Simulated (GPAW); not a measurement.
Set up this calculation in GPAW 26.7.0, as an ASE script.

| Quantity | Value |
| --- | --- |
| Task | relaxation of cell and atoms |
| Functional | PBEsol |
| Dispersion | D3 |
| Potentials or basis | PAW data sets generated in the run's folder for this functional |
| Cutoff | 600 eV |
| Basis | pw |
| k mesh | 8 × 8 × 8 |
| Occupations | fermi-dirac, width 0.05 eV |
| Spin | no spin polarisation |
| Maxiter | 150 |
| Optimizer | BFGS |
| Fmax | 0.02 eV/Å |
| Max steps | 60 |
| Convergence | density=1e-05 forces=0.0001 |

Crystal: Sn.

```
CELL_PARAMETERS angstrom
-1.72654 1.77555 2.33834
1.72654 -1.77555 2.33834
1.72654 1.77555 -2.33834
ATOMIC_POSITIONS crystal
Sn 0.00000 0.00000 0.00000
```

This isn't the form of Sn at room conditions, which is tetragonal (white tin).

These files were run (other wordings do the same):

run.py

```python
from ase import Atoms
from ase.calculators.mixing import SumCalculator
from ase.filters import FrechetCellFilter
from ase.io import write
from ase.optimize import BFGS
from dftd3.ase import DFTD3
from gpaw import GPAW, PW, setup_paths

setup_paths.insert(0, '.')

atoms = Atoms(['Sn'],
              cell=[[-1.726539, 1.775547, 2.338342],
                    [1.726539, -1.775547, 2.338342],
                    [1.726539, 1.775547, -2.338342]],
              scaled_positions=[[0.0, 0.0, 0.0]],
              pbc=True)

calc = GPAW(mode=PW(600),
            xc='PBEsol',
            kpts={'size': (8, 8, 8), 'gamma': True},
            occupations={'name': 'fermi-dirac', 'width': 0.05},
            nbands=14,
            convergence={'density': 1e-05, 'forces': 0.0001},
            maxiter=150,
            txt='gpaw.txt')
atoms.calc = SumCalculator([calc, DFTD3(method='pbesol', damping='d3zero')])
opt = BFGS(FrechetCellFilter(atoms), trajectory='relax.traj', logfile='-')
done = opt.run(fmax=0.02, steps=60)
calc.write('gs.gpw')
write('result.traj', atoms)
print('Converged:', done)
print('Cell:', atoms.cell.cellpar().round(4))
print('Volume:', round(atoms.get_volume(), 4))
print(atoms.get_scaled_positions().round(5))
```

Potentials or basis: PAW data sets generated in the run's folder for this functional, pw.

The run is started by

```console
$ gpaw-setup -f PBEsol Sn
$ OMP_NUM_THREADS=1 python run.py
```

It gave:

```yaml
Relaxed_volume: 25.81 Å³/atom
Relaxed_cell: a = 3.294 Å, b = 3.294 Å, c = 3.294 Å, α = 120.91°, β = 115.70°, γ = 93.02°
Space_group_after_relaxing_to_0.05_Å: Immm (No. 71)
Energy_gained_by_relaxing: 54.7 meV/atom
Ionic_steps: 20
Pressure_after_relaxing: 0.0 GPa
Band_gap_on_the_k_mesh: none (metal or under the smearing width)
Dispersion_energy_per_atom: -0.163 eV
```

Caveat: the real-space grid changes only in steps as the cell moves; pairwise dispersion overbinds metals, which lowers pressure and volume.

It took 4 min on 1 thread of Arm Neoverse V2, on a shared host, peak memory 0.28 GiB.
